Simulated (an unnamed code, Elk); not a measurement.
# Density of states of Os

```cif
data_structure
_symmetry_space_group_name_H-M 'P6_3/mmc'
_symmetry_Int_Tables_number 194
_cell_length_a 2.7341
_cell_length_b 2.7341
_cell_length_c 4.3197
_cell_angle_alpha 90.000
_cell_angle_beta 90.000
_cell_angle_gamma 120.000
_cell_volume 27.96
loop_
_atom_site_label
_atom_site_type_symbol
_atom_site_symmetry_multiplicity
_atom_site_Wyckoff_symbol
_atom_site_fract_x
_atom_site_fract_y
_atom_site_fract_z
_atom_site_occupancy
Os1 Os 2 c 0.33333 0.66667 0.25000 1
```

The runs use the primitive cell with vectors (2.734, 0.000, 0.000), (-1.367, 2.368, 0.000), (0.000, 0.000, 4.320) Å, to which the k mesh refers.

The geometry is COD entry 9017843, unchecked; take it as a test cell.

Spin–orbit coupling is left out, though it moves levels of the heavy atoms by tenths of an eV or more.

These are results of DFT, PBE, all-electron APW+lo, Dirac cores, scalar-relativistic bands (Elk 11.2.3 with local patches), not measurements.

Settings: a Γ-centred 12×12×7 k mesh, Fermi–Dirac smearing of 0.0544 eV, R·Kmax = 8 on the mean sphere radius, lmax = 10, no spin polarisation; the unnamed code's LAPW agrees with Elk's plain run of this crystal in finding no gap (where the two part, Elk's levels and gaps are left out).

Task: Which of the resolved shells contributes most within 0.3 eV of the Fermi level?

Result: Os d, with 82 % of all states there; Os p follows with 3 %.

Task: Where is the centre of the filled Os d states between -15 eV and the top of the filled states?

Result: -3.66 eV from the Fermi level.

Task: Tabulate the density of states.

Result: States per eV and cell, averaged over 0.4 eV, from -10.9 to 6.6 eV, with energies (bin centres) from the Fermi level; empty bins are left out. The partial columns, the largest 5 alone, are parts inside the muffin-tin spheres by angular momentum, or the part between the spheres (interstitial), summed over atoms of an element.
```tsv
E (eV)	total	Os d	interstitial	Os p	Os s	Os f
-10.8	0.03	0.00	0.01	0.00	0.01	0.00
-10.4	0.07	0.00	0.04	0.00	0.03	0.00
-10.1	0.11	0.00	0.06	0.00	0.05	0.00
-9.7	0.14	0.00	0.07	0.01	0.06	0.00
-9.3	0.18	0.01	0.09	0.01	0.07	0.00
-8.9	0.23	0.01	0.12	0.01	0.09	0.00
-8.5	0.29	0.02	0.14	0.02	0.10	0.00
-8.1	0.40	0.06	0.19	0.02	0.13	0.00
-7.7	1.06	0.36	0.44	0.04	0.23	0.00
-7.4	1.54	0.64	0.59	0.05	0.26	0.00
-7.0	1.83	0.89	0.66	0.06	0.22	0.00
-6.6	2.29	1.24	0.78	0.07	0.19	0.01
-6.2	1.87	1.07	0.61	0.07	0.11	0.01
-5.8	1.57	0.93	0.50	0.07	0.07	0.01
-5.4	1.97	1.22	0.59	0.09	0.05	0.01
-5.0	1.89	1.20	0.55	0.09	0.03	0.01
-4.7	2.66	1.69	0.77	0.15	0.04	0.02
-4.3	1.63	1.05	0.46	0.09	0.03	0.01
-3.9	1.54	1.06	0.38	0.07	0.02	0.01
-3.5	2.92	2.05	0.69	0.13	0.03	0.02
-3.1	2.59	1.82	0.60	0.12	0.04	0.02
-2.7	2.80	1.99	0.62	0.13	0.04	0.02
-2.3	2.73	1.92	0.60	0.15	0.03	0.02
-2.0	2.59	1.79	0.58	0.16	0.03	0.02
-1.6	1.80	1.25	0.39	0.12	0.02	0.02
-1.2	1.46	1.06	0.29	0.08	0.01	0.02
-0.8	1.38	1.04	0.25	0.07	0.01	0.02
-0.4	1.23	0.97	0.19	0.05	0.01	0.02
0.0	1.22	0.99	0.17	0.03	0.01	0.02
0.4	1.31	1.10	0.16	0.03	0.01	0.02
0.7	1.30	1.11	0.14	0.02	0.01	0.02
1.1	1.71	1.50	0.16	0.02	0.01	0.02
1.5	2.42	2.14	0.21	0.03	0.01	0.02
1.9	2.67	2.40	0.20	0.03	0.02	0.02
2.3	2.68	2.42	0.19	0.03	0.02	0.02
2.7	1.31	1.14	0.11	0.03	0.02	0.01
3.1	0.64	0.49	0.09	0.04	0.02	0.00
3.4	0.62	0.45	0.10	0.05	0.03	0.00
3.8	0.61	0.41	0.11	0.06	0.03	0.00
4.2	0.59	0.37	0.11	0.06	0.04	0.01
4.6	0.54	0.32	0.12	0.06	0.04	0.01
5.0	0.54	0.29	0.12	0.07	0.05	0.01
5.4	0.49	0.24	0.12	0.07	0.05	0.01
5.8	0.53	0.24	0.14	0.08	0.07	0.01
6.1	0.59	0.24	0.16	0.09	0.08	0.02
6.5	0.56	0.22	0.16	0.09	0.07	0.02
```

Wall times with 2 atoms in the input: unnamed code, 1.9 min on one thread (processor not recorded). Some hosts were shared, so the times are rough. The unnamed code was a development build.
